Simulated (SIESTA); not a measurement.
ZrO2:

```
Zr O
1.0
     4.86771    0.00000    0.00000
     0.00000    4.86771    0.00000
     0.00000    0.00000    3.25880
Zr O
2 4
Cartesian
  2.4339 2.4339 1.6294
  0.0000 0.0000 0.0000
  1.4876 3.3801 0.0000
  3.9214 3.9214 1.6294
  0.9463 0.9463 1.6294
  3.3801 1.4876 0.0000
```

Measurements of this composition are mostly on another form, of space group No. 14.

Base run:

| Property | Result |
| --- | --- |
| Program | SIESTA 5.4.2 |
| Functional | LDA |
| Potentials or basis | PseudoDojo 0.4 standard (LDA files) |
| Basis | DZP (energy shift 0.003 Ry; two zetas on semicore shells) |
| Grid cutoff | 800 Ry |
| Energy shift | 0.003 Ry |
| k mesh | 6 × 6 × 8 |
| Occupations | fermi-dirac, width 0.05 eV |
| Spin | no spin polarisation |

Its results: band gap on the k mesh 3.29 eV, indirect (least direct gap 3.30 eV); pressure -1.7 GPa.

The run is repeated on the same cell with these changes: functional from LDA to PBEsol; potentials or basis from PseudoDojo 0.4 standard (LDA files) to PseudoDojo 0.4 standard (PBEsol files). What comes out?

Band gap on the k mesh 3.32 eV, indirect (least direct gap 3.34 eV); pressure 2.6 GPa.

Caveats: the basis of atomic orbitals isn't converged, which shifts pressures, moduli and gaps.

A k mesh can miss the band edges.

Wall time of the runs with 6 atoms in the input: LDA single point, 4.5 min; PBEsol single point, 4.8 min. They ran on one thread of AMD EPYC 7R43 (Zen 3). Launch command: `siesta < ZrO2.fdf > ZrO2.out 2>&1`. This isn't a like-for-like benchmark. The hosts were shared with other jobs, which can slow a run.
